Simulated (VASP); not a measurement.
Write the native input for VASP 6.6.1 that does the following.

| Property | Result |
| --- | --- |
| Task | single point |
| Functional | PBE |
| Potentials or basis | VASP PAW PBE potentials, release 64 (Si, C) |
| Cutoff | 520 eV |
| k mesh | 10 × 10 × 10 |
| Occupations | gaussian, width 0.03 eV |
| Spin | no spin polarisation |
| Further INCAR settings | ALGO = Normal; EDIFF = 1e-06; NBANDS = 11 |

The structure of SiC (Moissanite 3C) lies in POSCAR:

```
SiC
1.0
    0.0000000000      2.1790000000      2.1790000000
    2.1790000000      0.0000000000      2.1790000000
    2.1790000000      2.1790000000      0.0000000000
Si C
1 1
Direct
    0.0000000000      0.0000000000      0.0000000000
    0.7500000000      0.7500000000      0.7500000000
```

The input as run:

INCAR

```
SYSTEM = SiC
PREC = Accurate ; ENCUT = 520
EDIFF = 1E-6 ; ISMEAR = 0
SIGMA = 0.03 ; LREAL = .FALSE.
LASPH = .TRUE. ; NELM = 100
ALGO = Normal ; ISIF = 2
LWAVE = .FALSE. ; LCHARG = .TRUE.
GGA = PE ; LELF = .TRUE.
LVHAR = .TRUE. ; NBANDS = 11
```

KPOINTS

```
Automatic mesh
0
G
  10 10 10
  0 0 0
```

Potentials or basis: VASP PAW PBE potentials, release 64 (Si, C).

Launch:

```bash
$ cat potpaw_PBE.64/Si/POTCAR potpaw_PBE.64/C/POTCAR > POTCAR
$ mpirun -np 1 vasp_std > vasp.out
```

It gave:

| Item | Value |
| --- | --- |
| Pressure | 3.2 GPa |
| Band gap on the k mesh | 1.36 eV, indirect (least direct gap 4.54 eV) |

Wall time 7 s on 1 thread of Intel(R) Xeon(R) Platinum 8375C CPU @ 2.90GHz (Ice Lake), on a shared host, peak memory 0.14 GiB.
